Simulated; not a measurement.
A (001) slab of Si$_{2}$W (I4/mmm (No. 139)), 7 planes, outer planes W (top) and W (bottom), with 7 atoms (Si4W3) in a surface cell of A = 10.426 Å², as cut from the bulk:

```xyz
7
Lattice="3.2290 0.0000 0.0000 0.0000 3.2290 0.0000 0.0000 0.0000 22.8668" Properties=species:S:1:pos:R:3 pbc="T T T"
W     1.6145    1.6145    7.5000
Si    0.0000    0.0000    8.8014
Si    1.6145    1.6145   10.1320
W     0.0000    0.0000   11.4334
Si    1.6145    1.6145   12.7348
Si    0.0000    0.0000   14.0655
W     1.6145    1.6145   15.3668
```

Computed with DFT PBE, scalar-relativistic, plane waves, PAW. Settings: cutoff 420 eV, Γ-centred mesh 11×11×1 on the computed 7-atom cell, Gaussian smearing of 0.10 eV; no spin polarisation.

The relaxed slab holds 2 formula units of Si₂W and 1 further W. Against those formula units in the bulk and the further W in its standard state it lies 5.207 eV higher. The formation energy of Si₂W from the standard states is -1.016 eV a formula unit (uncorrected, no zero-point or thermal terms).

(1) Over what range can the chemical potential of W vary, and what is the surface energy at both ends?

(2) How does its energy depend on growth conditions?

Answers

(1) In contact with the bulk, μ(W) + 2μ(Si) is fixed. With Δμ counted from the standard states, Δμ(W) ≤ 0 keeps elemental W from forming, and Δμ(Si) ≤ 0 requires Δμ(W) ≥ ΔH = -1.016 eV. Other compounds of W and Si can narrow this range. Then γ, the mean of both faces, = [5.207 eV − 1.00·Δμ(W)]/(2A). At the W-rich end (Δμ = 0): 5.207/(2 × 10.426) × 16.02 = 4.00 J/m². At the W-poor end: (5.207 + 1.016)/(2 × 10.426) × 16.02 = 4.78 J/m².

(2) It carries an excess of W, so its energy falls by 0.77 J/m² for each eV that μ(W) rises: W-rich conditions lower it; whether it appears depends on the other terminations.

Run times: 6 of the runs behind this needed 1.4 to 73 s of wall time each (median 19 s), on one thread of various Intel Xeon processors (where recorded). For example: PBE single point (2 runs, 3 to 7 atoms), 18 to 21 s each; PBE cell relaxation (3 atoms), 65 s; PBE relaxation (7 atoms), 73 s. Launch command of the longest: `dft run input.yaml --threads 1 --pin off --max-ram 2560MiB --backend cpu --events-out ev --progress --plain --runs-dir out`. This isn't a like-for-like benchmark. Some hosts were shared with other jobs. The program was a development build.
